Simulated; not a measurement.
The system is EuZn2P2.

```
Eu Zn P
1.0
     4.06419    0.00000    0.00000
    -2.03209    3.51969    0.00000
     0.00000    0.00000    6.91073
Eu Zn P
1 2 2
Cartesian
  0.0000 0.0000 0.0000
  0.0000 2.3465 4.3818
  2.0321 1.1732 2.5289
  0.0000 2.3465 1.8675
  2.0321 1.1732 5.0432
```

The cell is a database's computed one.

Base run:

- Program: an electronic-structure code
- Functional: LDA
- Potentials or basis: all-electron LAPW, scalar-relativistic
- Cutoff: 235 eV (chosen from the basis error)
- Basis error allowed: 0.002 eV/atom
- k mesh: 8 × 8 × 4
- Occupations: fermi-dirac, width 0.05 eV
- Spin: collinear spin, ferromagnetic start
- Starting moments: [7.0, 0.0, 0.0, 0.0, 0.0] μB

Its results: pressure -5.6 GPa; net moment 6.99 μB per cell; site moments Eu +6.82; Zn +0.01; P -0.02 μB; largest force 0.058 eV/Å.

Question: The run is repeated on the same cell with these changes: functional from LDA to PBEsol. What comes out?

Answer: Pressure -3.1 GPa; net moment 6.99 μB per cell; site moments Eu +6.83; Zn +0.01; P -0.02 μB; largest force 0.133 eV/Å.

PBEsol binds less tightly than LDA, so the same cell stands under more pressure.

Caveats: an open f shell can end in a state above the lowest; a cell with one magnetic atom can't hold antiferromagnetic order, which such compounds often take.

Wall time of the runs with 5 atoms in the input: PBEsol band structure, 78 s; LDA band structure, 81 s. They ran on 4 threads of Intel Xeon at 2.5 GHz (Skylake/Cascade Lake). Launch command: `dft run input.yaml --threads 4 --pin off --max-ram 14336MiB --backend cpu --events-out ev --progress --plain --runs-dir out`. This isn't a like-for-like benchmark. The hosts were shared, and the program was a development build.
